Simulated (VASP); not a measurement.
# Mg3Si (Pmm2) in VASP: reference runs, part 2 of 2

VASP 6.6.1. The steps go on from the part before.

## 3. Single point, PBEsol (atoms moved at random, drawn with an rms of 0.05 Å)

Input file INCAR:

```
  PREC = Accurate
  ENCUT = 520
  EDIFF = 1E-7
  ISMEAR = -1
  SIGMA = 0.05
  LREAL = False
  LASPH = True
  NELM = 60
  ALGO = Normal
  ISIF = 2
  LWAVE = False
  LCHARG = False
  GGA = PS
  NBANDS = 13
```

Input file KPOINTS:

```
regular mesh
0
Gamma
  9 6 5
```

Input file POSCAR:

```
Mg3Si
1.0
    3.1272510000      0.0000000000      0.0000000000
    0.0000000000      4.9351920000      0.0000000000
    0.0000000000      0.0000000000      5.1963370000
Si Mg
1 3
Direct
    0.5035710000     -0.0086240000      0.1565440000
    0.5006690000      0.5024860000      0.8293300000
   -0.0016810000      0.5037700000      0.3265720000
    0.0066000000     -0.0028630000      0.6745470000
```

Potentials or basis: VASP PAW PBE potentials, release 64 (Si, Mg).

Started as:

```sh
$ cat potpaw_PBE.64/Si/POTCAR potpaw_PBE.64/Mg/POTCAR > POTCAR
$ mpirun -np 1 vasp_std > vasp.out
```

OUTCAR:

```text
PREC = Accurate
   ENCUT = 520
   EDIFF = 1E-7
   ISMEAR = -1
   LREAL = False
   LASPH = True
   NELM = 60
   ISIF = 2
   GGA = PS

 ion  position               nearest neighbor table
   1  0.504  0.991  0.157-   4 2.95   2 2.95   4 2.96   3 2.99   3 3.01   2 3.04   3 3.09   4 3.11
                             3 3.11   4 3.12
   2  0.501  0.502  0.829-   1 2.95   4 3.00   3 3.02   4 3.02   3 3.02   3 3.04   1 3.04   4 3.04
                             3 3.05   4 3.06
   3  0.998  0.504  0.327-   1 2.99   1 3.01   2 3.02   2 3.02   4 3.03   2 3.04   2 3.05   4 3.09
                             1 3.09   1 3.11
   4  0.007  0.997  0.675-   1 2.95   1 2.96   2 3.00   2 3.02   3 3.03   2 3.04   2 3.06   3 3.09
                             1 3.11   1 3.12

  LATTYP: Found a simple orthorhombic cell.
 ALAT       =     3.1272510000
 B/A-ratio  =     1.5781246852
 C/A-ratio  =     1.6616309340

  Lattice vectors:

 A1 = (   3.1272510000,   0.0000000000,   0.0000000000)
 A2 = (   0.0000000000,   4.9351920000,   0.0000000000)
 A3 = (   0.0000000000,   0.0000000000,   5.1963370000)

Analysis of symmetry for initial positions (statically):
=====================================================================
 Subroutine PRICEL returns:
 Original cell was already a primitive cell.

 Routine SETGRP: Setting up the symmetry group for a
 simple orthorhombic supercell.

 Subroutine GETGRP returns: Found  1 space group operations
 (whereof  1 operations were pure point group operations)
 out of a pool of  8 trial point group operations.

The static configuration has the point symmetry C_1 .

Analysis of symmetry for dynamics (positions and initial velocities):
=====================================================================
 Subroutine PRICEL returns:
 Original cell was already a primitive cell.

 Routine SETGRP: Setting up the symmetry group for a
 simple orthorhombic supercell.

 Subroutine GETGRP returns: Found  1 space group operations
 (whereof  1 operations were pure point group operations)
 out of a pool of  8 trial point group operations.

The dynamic configuration has the point symmetry C_1 .

 Subroutine INISYM returns: Found  1 space group operations
 (whereof  1 operations are pure point group operations),
 and found     1 'primitive' translations

----------------------------------------------------------------------------------------

                                     Primitive cell

  volume of cell :      80.1981

  direct lattice vectors                    reciprocal lattice vectors
     3.127251000  0.000000000  0.000000000     0.319769664  0.000000000  0.000000000
     0.000000000  4.935192000  0.000000000     0.000000000  0.202626362  0.000000000
     0.000000000  0.000000000  5.196337000     0.000000000  0.000000000  0.192443254

  length of vectors
     3.127251000  4.935192000  5.196337000     0.319769664  0.202626362  0.192443254

  position of ions in fractional coordinates (direct lattice)
     0.503571000  0.991376000  0.156544000
     0.500669000  0.502486000  0.829330000
     0.998319000  0.503770000  0.326572000
     0.006600000  0.997137000  0.674547000

  ion indices of the primitive-cell ions
   primitive index   ion index
                 1           1
                 2           2
                 3           3
[... 57 lines left out ...]
   total plane-waves  NPLWV =  38400
   dimension x,y,z NGX =    24 NGY =   40 NGZ =   40
   dimension x,y,z NGXF=    48 NGYF=   80 NGZF=   80
   ions per type =               1   3
   NGX,Y,Z   is equivalent  to a cutoff of  12.76, 13.47, 12.80 a.u.
   NGXF,Y,Z  is equivalent  to a cutoff of  25.52, 26.95, 25.59 a.u.
 SYSTEM =  unknown system
   PREC   = accura    normal or accurate (medium, high low for compatibility)
   ISTART =      0    job   : 0-new  1-cont  2-samecut
   ICHARG =      2    charge: 1-file 2-atom 10-const
   ISPIN  =      1    spin polarized calculation?
   LNONCOLLINEAR =      F non collinear calculations
   LSORBIT =      F    spin-orbit coupling
   LASPH  =      T    aspherical Exc in radial PAW
   ENCUT  =  520.0 eV  38.22 Ry    6.18 a.u.   5.81  9.18  9.66*2*pi/ulx,y,z
   NELM   =     60;   NELMIN=  2; NELMDL= -5     # of ELM steps
   EDIFF  = 0.1E-06   stopping-criterion for ELM
   LREAL  =      F    real-space projection
   EDIFFG = 0.1E-05   stopping-criterion for IOM
   NSW    =      0    number of steps for IOM
   IBRION =     -1    ionic relax: 0-MD 1-quasi-New 2-CG
   NFREE  =      0    steps in history (QN), initial steepest desc. (CG)
   ISIF   =      2    stress and relaxation
   ISYM   =      2    0-nonsym 1-usesym 2-fastsym
   POTIM  = 0.5000    time-step for ionic-motion
   TEBEG  =    0.0;   TEEND  =   0.0 temperature during run
   PSTRESS=    0.0 pullay stress
   NELECT =      10.0000    total number of electrons
   NUPDOWN=      -1.0000    fix difference up-down
   EMIN   =  10.00;   EMAX   =-10.00  energy-range for DOS
   EFERMI =   0.00;   METHOD = LEGACY
   ISMEAR =    -1;   SIGMA  =   0.05  broadening in eV -4-tet -1-fermi 0-gaus
   EFERMI_NEDOS =   21; number of points for ismear=-14 and -15
   IALGO  =     38    algorithm
   IMIX   =      4    mixing-type and parameters
     AMIX     =   0.40;   BMIX     =  1.00
     AMIX_MAG =   1.60;   BMIX_MAG =  1.00
  volume/ion in A,a.u.               =      20.05       135.30
  Fermi-wavevector in a.u.,A,eV,Ry     =   0.817875  1.545559  9.101197  0.668919
  Thomas-Fermi vector in A             =   1.928401
   LORBIT       =      0    0 simple, 1 ext, 2 COOP (PROOUT), +10 PAW based schemes
   GGA     = PS    functional components
   LHFCALC =     F    Hartree Fock is set to
   AEXX    =    0.0000 exact exchange contribution
   IVDW    =     0    specifies the selected vdW correction
   LEPSILON=     F    determine dielectric tensor
   LRPA    =     F    only Hartree local field effects (RPA)
 non-spin polarized calculation
  energy-cutoff  :      520.00
  volume of cell :       80.20
 maximum number of plane-waves:      2174
   NGX = 11   NGY = 19   NGZ = 19

 number of electron      10.0000000 magnetization

 Free energy of the ion-electron system (eV)
  ---------------------------------------------------
  ext. energy  EPLUGINS =         0.00000000
  ---------------------------------------------------
  free energy    TOTEN  =       -10.57460151 eV

  energy without entropy =      -10.55754914  energy(sigma->0) =      -10.56607532

 E-fermi :   4.0822     XC(G=0):  -9.2002

 val. band max:        4.0812972078   @ k =   0.0000   0.1667   0.2000
 cond. band min:       4.0941932355   @ k =  -0.4444   0.3333  -0.4000
 fundamental gap:      0.0128960277
 Fermi energy:         4.0822043359

 k-point     1 :       0.0000    0.0000    0.0000
  band No.  band energies     occupation
      1      -5.3671      2.00000
      2       0.0250      2.00000
      3       0.7154      2.00000
      4       1.0419      2.00000
      5       2.4052      2.00000
      6       5.9939      0.00000
      7       6.7560      0.00000
      8       7.0885      0.00000
      9       7.4365      0.00000
     10       8.0425      0.00000
     11      10.8102      0.00000
     12      13.3726      0.00000
     13      14.4068      0.00000
[... 354 lines left out ...]
  band No.  band energies     occupation
      1      -4.7611      2.00000
      2      -2.2872      2.00000
      3       1.3183      2.00000
      4       2.0540      2.00000
      5       2.4847      2.00000
      6       3.7699      1.99613
      7       7.9815      0.00000
      8       8.2996      0.00000
      9       8.8723      0.00000
     10      11.1019      0.00000
     11      11.9728      0.00000
     12      12.1661      0.00000
     13      13.1104      0.00000

 [... further k-points ...]

------------------------ aborting loop because EDIFF is reached ----------------------------------------

  FORCE on cell =-STRESS in cart. coord.  units (eV):
  Direction    XX          YY          ZZ          XY          YZ          ZX
  --------------------------------------------------------------------------------------
  -------------------------------------------------------------------------------------
  Total       -0.6812793     -0.6549627     -0.2880749     -0.0071626      0.0371540      0.0263629
  in kB      -13.6104243    -13.0846774     -5.7550867     -0.1430932      0.7422531      0.5266715
  external PRESSURE =     -10.8167295 kB  Pullay stress =       0.0000000 kB

 VOLUME and BASIS-vectors are now :
 -----------------------------------------------------------------------------
  energy-cutoff  :      520.00
  volume of cell :       80.20
      direct lattice vectors                 reciprocal lattice vectors
     3.127251000  0.000000000  0.000000000     0.319769664  0.000000000  0.000000000
     0.000000000  4.935192000  0.000000000     0.000000000  0.202626362  0.000000000
     0.000000000  0.000000000  5.196337000     0.000000000  0.000000000  0.192443254

 POSITION                                       TOTAL-FORCE (eV/Angst)
 -----------------------------------------------------------------------------------
      1.57479      4.89263      0.81346        -0.004108      0.091558      0.075799
      1.56572      2.47986      4.30948         0.015823     -0.111394      0.227387
      3.12199      2.48620      1.69698         0.009922     -0.099354     -0.204777
      0.02064      4.92106      3.50517        -0.021638      0.119190     -0.098409
 -----------------------------------------------------------------------------------
    total drift:                                0.000015     -0.000031      0.000256

  FREE ENERGIE OF THE ION-ELECTRON SYSTEM (eV)
  ---------------------------------------------------
  free  energy   TOTEN  =       -10.5746015065 eV

  energy  without entropy=      -10.5575491355  energy(sigma->0) =      -10.56607532
```

stdout:

```text
POSCAR found type information on POSCAR SiMg
 POSCAR found :  2 types and       4 ions
 scaLAPACK will be used
 -----------------------------------------------------------------------------
|                                                                             |
|                                                                             |
|     You enforced a specific xc type in the INCAR file but a different       |
|     I HOPE YOU KNOW WHAT YOU ARE DOING!                                     |
|                                                                             |
 -----------------------------------------------------------------------------

 LDA part: xc-table for (Slater+PW92), standard interpolation
 POSCAR, INCAR and KPOINTS ok, starting setup
 FFT: planning ... GRIDC
 FFT: planning ... GRID_SOFT
 FFT: planning ... GRID
 WAVECAR not read
 entering main loop
```

Run time: 2 min. Hardware: 1 thread of Intel Xeon Platinum 8488C (Sapphire Rapids), shared host; peak memory 0.27 GiB.

Results:

```
Free energy            : -10.5746 eV
Pressure               : -1.1 GPa
Largest force          : 0.254 eV/Å
Band gap on the k mesh : none (metal or under the smearing width)
```

Forces in eV/Å, atoms in the order of the input:
```
Si  -0.004  0.092  0.076
Mg   0.016 -0.111  0.227
Mg   0.010 -0.099 -0.205
Mg  -0.022  0.119 -0.098
```

Stress tensor (GPa, compression positive):
```
-1.36 -0.01  0.05
-0.01 -1.31  0.07
 0.05  0.07 -0.58
```

Caveat: the PAW data sets were made with another functional, which shifts forces and pressure a little.
